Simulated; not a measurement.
**Zone-centre phonons of CdAg at 10 GPa: input and output**

Level of theory: DFT PBEsol, scalar-relativistic, plane waves, PAW.

Launched with:
```bash
dft run input.yaml --threads 1 --pin off --max-ram 3072MiB --backend cpu --events-out ev --progress --plain --runs-dir out
```

Input (bare energies are in eV):
```yaml
crystal:
  lattice:
    - [3.2196272784, 0.0, 0.0]
    - [0.0, 3.2196272784, 0.0]
    - [0.0, 0.0, 3.2196272784]
  atoms:
    - { symbol: Cd, position: [0.5, 0.5, 0.5] }
    - { symbol: Ag, position: [0.0, 0.0, 0.0] }
basis:
  ecutwfc: 420
kpoints:
  mp_grid: { grid: [14, 14, 14] }
hamiltonian:
  xc: pbesol
scf:
  occupations: { method: fermi_dirac, width: 0.15 }
output:
  eigenvalues: true
phonons:
  method: dfpt
  eigenvectors: true
```

Results section of the output:
```
--- Phonons (Γ-DFPT): 2 representative perturbations + reference, on 288 of 2744 k-points (Σ response iterations 7) ---
  k mesh reduced under 8 symmetry operations, with k and −k counted as one. Each operation leaves every solved perturbation unchanged. A smaller set is not used because it would not reduce the number of displacements ...
  ASR residual: 1.985e-4 → 0.000e0 eV/Å²; symmetrization residual: 1.953e-5 eV/Å²
  ASR residual per site (eV/Å²): 8.54e-6 1.99e-4
  Γ frequencies (cm⁻¹): 0.00 0.00 0.00 168.21 168.21 168.21
  non-analytic LO–TO correction: not included (Born effective charges unavailable; polar crystals: no LO–TO splitting at Γ)
```

It took 29 s on 1 thread of Intel(R) Xeon(R) 6975P-C (Granite Rapids), with other jobs on the host, peak memory 0.91 GiB.

In a metal, frequencies and elastic constants depend on the k mesh and the smearing, soft modes and shear constants most. Other phases may be more stable at this pressure.